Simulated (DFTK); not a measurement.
# AgAu (P1) in DFTK: single point with PBEsol

Aim: the single point of AgAu with PBEsol.

Everything below comes from runs of DFTK 0.8.2. Logs are shortened: lines on timing, memory, paths and dates and some standing lists are left out, and cuts for length are marked.

### Step 1. The cell of the first run

The typed cell holds 2 atoms: a = 2.935 Å, b = 2.935 Å, c = 4.697 Å, α = 90.00°, β = 90.00°, γ = 120.00°.

The cell comes from a database or a generator and needn't be the stable form of this composition.

### Step 2. Single point, PBEsol (atoms moved at random, drawn with an rms of 0.05 Å)

Input file run.jl:

```julia
using DFTK
using PseudoPotentialData
using Unitful, UnitfulAtomic
using LinearAlgebra, Printf
include("save.jl")
disable_threading()

# lattice vectors are the columns
lattice = austrip(1u"Å") * [  2.9351665953  -1.4675832977            0.0;
                      0.0   2.5419288359            0.0;
                      0.0            0.0     4.69690505]
symbols   = [:Au, :Ag]
positions = [[0.661028, 0.317697, -0.002706],
             [0.020306, 0.015763, 0.503537]]
pseudopotentials = PseudoFamily("dojo.nc.sr.pbesol.v0_4_1.standard.upf")
elements = Dict(s => ElementPsp(s, pseudopotentials) for s in unique(symbols))
atoms    = [elements[s] for s in symbols]

build_model(lattice, positions; symmetries=true) =
    model_DFT(lattice, atoms, positions;
              functionals=PBEsol(),
              temperature=austrip(0.05u"eV"),
              smearing=Smearing.FermiDirac(),
              symmetries)
Ecut  = 41.0  # hartree
kgrid = [10, 10, 6]
tol   = 1e-6
to_GPa = ustrip(uconvert(u"GPa", 1u"hartree/bohr^3"))

model = build_model(lattice, positions)
basis = PlaneWaveBasis(model; Ecut, kgrid)
display(basis)
scfres = self_consistent_field(basis;
                               tol,
                               nbandsalg=AdaptiveBands(model; n_bands_converge=24))
display(scfres.energies)
@printf "Fermi level: %.6f eV\n" ustrip(auconvert(u"eV", something(scfres.εF, NaN)))
forces = compute_forces_cart(scfres)
println("Forces (eV/Å)")
for (s, f) in zip(symbols, forces)
    @printf "%-3s %12.6f %12.6f %12.6f\n" s ustrip.(auconvert.(u"eV/Å", f))...
end
stress = compute_stresses_cart(scfres)
println("Stress (GPa)")
display(round.(stress * to_GPa; digits=4))
println("Levels at the first k-point (eV): ", round.(ustrip.(auconvert.(u"eV", scfres.eigenvalues[1][1:scfres.n_bands_converge])); digits=4))
save_scf!(scfres; forces, stress)
```

Potentials or basis: dojo.nc.sr.pbesol.v0_4_1.standard.upf (PBEsol).

Launch:

```
$ julia --threads=1 run.jl  # save.jl only writes the numbers to a file and isn't shown; printed stress counts tension as positive; times include loading and compiling
```

Output:

```text
PlaneWaveBasis discretization:

    Ecut                 : 41.0 Ha
    fft_size             : (36, 36, 54), 69984 total points
    kgrid                : MonkhorstPack([10, 10, 6])
    num.   red. kpoints  : 600
    num. irred. kpoints  : 600

    Discretized Model(gga_x_pbe_sol+gga_c_pbe_sol, 3D):
        lattice (in Bohr)    : [5.54666   , -2.77333  , 0         ]
                               [0         , 4.80355   , 0         ]
                               [0         , 0         , 8.87586   ]
        unit cell volume     : 236.49 Bohr³

        atoms                : AgAu
        pseudopot. family    : PseudoFamily("dojo.nc.sr.pbesol.v0_4_1.standard.upf")

        num. electrons       : 38
        spin polarization    : none
        temperature          : 0.0018375 Ha
        smearing             : DFTK.Smearing.FermiDirac()

        terms                : Kinetic()
                               AtomicLocal()
                               AtomicNonlocal()
                               Ewald(nothing)
                               PspCorrection()
                               Hartree()
                               Xc(gga_x_pbe_sol, gga_c_pbe_sol)
                               Entropy()
n     Energy            log10(ΔE)   log10(Δρ)   Diag   Δtime
---   ---------------   ---------   ---------   ----   ------
  1   -302.2760655923                   -0.73    4.4     117s
  2   -302.3174999535       -1.38       -1.31    1.3    65.1s
  3   -302.3211081779       -2.44       -1.96    2.5    85.6s
  4   -302.3212014148       -4.03       -2.37    1.2    74.0s
  5   -302.3212167600       -4.81       -2.94    2.0    79.0s
  6   -302.3212177000       -6.03       -3.25    1.8    63.9s
  7   -302.3212180157       -6.50       -4.24    2.1    82.8s
  8   -302.3212180205       -8.32       -4.84    3.3    85.6s
  9   -302.3212180209       -9.40       -5.41    2.6    81.3s
 10   -302.3212180209      -10.52       -5.80    2.7    79.8s
 11   -302.3212180209      -11.35       -6.50    2.2    73.8s
Energy breakdown (in Ha):
    Kinetic             95.3780379
    AtomicLocal         -209.7582989
    AtomicNonlocal      0.3335544
    Ewald               -212.3720304
    PspCorrection       9.6195069
    Hartree             62.5943130
    Xc                  -48.1160377
    Entropy             -0.0002631

    total               -302.321218020931
Fermi level: 11.199430 eV
Forces (eV/Å)
Au      0.037034     0.063008     0.187866
Ag     -0.037023    -0.062984    -0.188002
Stress (GPa)
3×3 StaticArraysCore.SMatrix{3, 3, Float64, 9} with indices SOneTo(3)×SOneTo(3):
  5.2304  -0.2028  -0.0553
 -0.2028   6.2143  -0.098
 -0.0553  -0.098    3.5514
Levels at the first k-point (eV): [-94.2583, -80.4748, -45.5795, -45.4867, -45.4815, -43.9717, -43.9281, -43.922, 2.4927, 4.8037, 6.7393, 6.7578, 6.8101, 7.1358, 7.1688, 7.2697, 7.4857, 8.6866, 8.9078, 10.7923, 14.7783, 25.97, 28.4162, 28.4936]
```

Wall time 28 min (1 thread of Intel Xeon Platinum 8488C (Sapphire Rapids), shared host); peak memory 8.4 GiB.

What came out:

| Item | Value |
| --- | --- |
| Free energy | -8226.5794 eV |
| Pressure | -5.0 GPa |
| Largest force | 0.202 eV/Å |
| Band gap on the k mesh | none (metal or under the smearing width) |

Forces on the atoms (eV/Å):
```
Au   0.037  0.063  0.188
Ag  -0.037 -0.063 -0.188
```

Levels at points of the mesh, in eV from the Fermi level:
| k point | band 17 | band 18 | band 19 | band 20 | band 21 | band 22 |
| --- | --- | --- | --- | --- | --- | --- |
| (0.00, 0.00, 0.00) | -3.71 | -2.51 | -2.29 | -0.41 | 3.58 | 14.77 |
| (-0.50, 0.00, 0.00) | -2.22 | -1.77 | 0.23 | 1.30 | 6.57 | 7.53 |
| (0.00, -0.50, 0.00) | -2.16 | -1.78 | -0.02 | 1.48 | 6.23 | 6.92 |
| (-0.50, -0.50, 0.00) | -2.21 | -1.78 | 0.14 | 1.37 | 6.44 | 7.31 |
| (0.00, 0.00, -0.50) | -3.13 | -3.05 | -2.62 | -2.55 | 11.10 | 11.90 |
| (-0.50, 0.00, -0.50) | -2.30 | -1.78 | 0.41 | 0.61 | 3.42 | 5.07 |
| (0.00, -0.50, -0.50) | -2.57 | -1.77 | 0.65 | 0.88 | 3.28 | 4.78 |
| (-0.50, -0.50, -0.50) | -2.38 | -1.77 | 0.49 | 0.70 | 3.37 | 4.97 |

The run has no spin-orbit coupling, so splittings on Au are missing.
